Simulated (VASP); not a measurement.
Ti2C: single point with PBE

Crystal: Ti2C.

```xyz
12
Lattice="0.0000 4.3125 4.3125 4.3125 0.0000 4.3125 4.3125 4.3125 0.0000" Properties=species:S:1:pos:R:3 pbc="T T T"
Ti    5.3383    7.5992    5.3383
Ti    5.4429    5.4429    3.1821
Ti    3.1821    5.4429    5.4429
Ti    3.1821    3.1821    3.1821
Ti    5.4429    3.1821    5.4429
Ti    5.3383    5.3383    7.5992
Ti    7.5992    7.5992    7.5992
Ti    7.5992    5.3383    5.3383
C     3.2344    1.0781    3.2344
C     3.2344    3.2344    1.0781
C     1.0781    3.2344    3.2344
C     1.0781    1.0781    1.0781
```

The cell comes from a database or a generator and needn't be the stable form of this composition.

- Program: VASP 6.6.1
- Task: single point
- Functional: PBE
- Potentials or basis: VASP PAW PBE potentials, release 64 (Ti_sv, C)
- Cutoff: 520 eV
- k mesh: 6 × 6 × 6
- Occupations: fermi-dirac, width 0.05 eV
- Spin: no spin polarisation

```
Pressure               : 0.6 GPa
Largest force          : 0.009 eV/Å
Band gap on the k mesh : none (metal or under the smearing width)
```

Forces on the atoms (eV/Å):
```
Ti   0.005 -0.005  0.005
Ti  -0.005 -0.005  0.005
Ti   0.005 -0.005 -0.005
Ti   0.005  0.005  0.005
Ti  -0.005  0.005 -0.005
Ti   0.005  0.005 -0.005
Ti  -0.005 -0.005 -0.005
Ti  -0.005  0.005  0.005
C    0.000  0.000  0.000
C    0.000  0.000  0.000
C    0.000  0.000  0.000
C    0.000  0.000  0.000
```

Levels at points of the mesh, in eV from the Fermi level:
```
           k point  band 54  band 55  band 56  band 57  band 58  band 59
(0.00, 0.00, 0.00)    -0.69    -0.69     0.26     0.71     0.71     0.71
(0.50, 0.00, 0.00)    -0.69    -0.69    -0.26     0.33     0.75     0.75
(0.50, 0.50, 0.00)    -0.60    -0.48    -0.48     0.35     0.35     0.46
```

Run time: 7.5 min on 1 thread of Intel(R) Xeon(R) Platinum 8488C (Sapphire Rapids), on a shared host, peak memory 0.38 GiB.
